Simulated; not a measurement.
Input and command of a calculation (plane waves; scalar-relativistic PAW potentials unless the input names others):

```yaml
crystal:
  lattice:
    - [3.6205512726, 0.0, 0.0]
    - [-1.8102756363, 3.1354893777, 0.0]
    - [0.0, 0.0, 11.340916087]
  atoms:
    - { symbol: "Y", position: [0.0, 0.0, 0.0] }
    - { symbol: "Y", position: [0.0, 0.0, 0.5] }
    - { symbol: Mn, position: [0.3333333333, 0.6666666667, 0.25], spin: 3.56 }
    - { symbol: Mn, position: [0.6666666667, 0.3333333333, 0.75], spin: 3.56 }
    - { symbol: O, position: [0.0, 0.0, 0.25] }
    - { symbol: O, position: [0.0, 0.0, 0.75] }
    - { symbol: O, position: [0.3333333333, 0.6666666667, 0.084832747] }
    - { symbol: O, position: [0.6666666667, 0.3333333333, 0.584832747] }
    - { symbol: O, position: [0.3333333333, 0.6666666667, 0.415167253] }
    - { symbol: O, position: [0.6666666667, 0.3333333333, 0.915167253] }
basis:
  ecutwfc: 500
kpoints:
  mp_grid: { grid: [12, 12, 4] }
hamiltonian:
  xc: r2scan
scf:
  max_iter: 50
output:
  forces: true
  eigenvalues: true
  stress: true
magnetization:
  spin_polarized: true
```

```bash
dft run input.yaml --threads 2 --pin off --max-ram 5120MiB --backend cpu --events-out ev --progress --plain --runs-dir out
```

Q: What is wrong with this input?

A: The program refuses it, because of no occupation method (scf.occupations: {"method": "gaussian", "width": 0.1} → not typed). With the sound run's settings it is accepted.

Abridged log:
```
Error: YAML parse error: `scf.occupations.method` is required: fixed only where the cell keeps a band gap throughout the run, explicit beside scf.occupations.values (under evaluate: without them), else a smearing such as fermi_dirac (scf.occupations.width is optional; its entry in the input reference gives the default)
```